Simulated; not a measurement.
Pd:

```xyz
1
Lattice="0.0000 1.9465 1.9465 1.9465 0.0000 1.9465 1.9465 1.9465 0.0000" Properties=species:S:1:pos:R:3 pbc="T T T"
Pd    0.0000    0.0000    0.0000
```

Base run:

- Program: an electronic-structure code
- Functional: exchange-only PBE
- Potentials or basis: built-in PAW
- Cutoff: 420 eV (not typed: the program's choice for these potentials)
- k mesh: 12 × 12 × 12
- Occupations: fermi-dirac, width 0.05 eV
- Spin: no spin polarisation

Its results: band gap on the k mesh none (metal or under the smearing width); pressure 33.1 GPa.

Q: The run is repeated on the same cell with these changes: functional from exchange-only PBE to r2SCAN; cutoff from 420 eV (not typed: the program's choice for these potentials) to 500 eV (not typed: the program's choice for these potentials). What comes out?

A: Band gap on the k mesh none (metal or under the smearing width); pressure 2.1 GPa.

Caveats: the PAW data sets come from PBE, with cores solved anew for the run's functional, which leaves a small shift of forces and pressure; the pressure on the cell as given is tens of GPa (some runs).

Of two timed runs behind this, the shorter needed 2.2 s of wall time and the longer 4.3 s, on 2 threads of Arm Neoverse N1. Of these: r2SCAN band structure, 4.3 s. The hosts were shared, and the program was a development build.
